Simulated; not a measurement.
Runs of the program on TlI. The structure is cubic, space group Pm-3m (No. 221). The conventional cell has a = 4.198 Å, b = 4.198 Å, c = 4.198 Å, α = 90.00°, β = 90.00°, γ = 90.00°. Around Tl (site symmetry m-3m) lie 8 I at 3.64 Å. I (site symmetry m-3m) has 8 Tl at 3.64 Å as nearest neighbours.

| task | level | potentials or basis | spin | cell | k mesh | cutoff (eV) | smearing | driver | points for each segment of the path | optimizer | fmax | steps | gap on the mesh (eV) | pressure (GPa) | largest force (eV/Å) |
| --- | --- | --- | --- | --- | --- | --- | --- | --- | --- | --- | --- | --- | --- | --- | --- |
| band structure | revPBE+D3(BJ) | PseudoDojo standard | off | atoms moved at random, drawn with an rms of 0.02 Å | 5 × 5 × 5 | 952 | fixed | chain | 14 | - | - | - | - | 0.0 | 0.01 |
| atomic charges | BLYP | PseudoDojo standard (PBE files) | off | atoms moved at random, drawn with an rms of 0.02 Å | 5 × 5 × 5 | 952 | fermi-dirac 0.1 eV | - | - | - | - | - | 2.23 | 3.5 | 0.01 |
| atomic charges | BLYP | PseudoDojo standard | off | atoms moved at random, drawn with an rms of 0.02 Å | 5 × 5 × 5 | 952 | fermi-dirac 0.1 eV | chain | - | - | - | - | 2.23 | 3.5 | 0.01 |
| band structure | r2SCAN50+D3(BJ) | built-in PAW | collinear, program default start | volume scaled by 1.25 | 4 × 4 × 4 | 500 | fermi-dirac 0.15 eV | chain | 4 | - | - | - | 5.12 | -1.1 | - |
| relaxation of cell and atoms | SVWN5 | JTH PAW | off | relaxed | 5 × 5 × 5 | 1800 | fixed | calculator | - | BFGS | 0.03 | 30 | (a) | -0.1 | - |

Problem. Fill in the values left out.

Solution. (a) 1.71.

Caveats: spin-orbit coupling is left out, which as a rule narrows the gap of such compounds by several tenths of an eV (some runs); the potentials were made for another functional, which shifts forces and pressure (some runs); odd divisions of the mesh miss points on the zone boundary, where band edges often lie, so the gap on the mesh can be too wide (some runs); spin-orbit coupling is left out, which moves the levels of the heavy elements (some runs); the PAW data sets were made with another functional, which shifts forces and pressure a little (some runs); the dispersion damping was fitted for another functional or another form of the correction (some runs); the thresholds are loose for stress (some runs).

A k mesh can miss the band edges, and the runs leave out spin-orbit coupling on I, Tl.

The runs don't all hold the same shells in valence.

Time and hardware: 5 timed runs behind this (inputs of 2 atoms) needed 11 s to 5.5 min of wall time each (median 16 s), on 2 threads of Arm Neoverse V1. For example: SVWN5 cell relaxation, 11 s; revPBE+D3(BJ) band structure, 21 s; r2SCAN50+D3(BJ) band structure, 5.5 min. Each time covers all that its run computed. The hosts were shared with other jobs. The program was a development build.
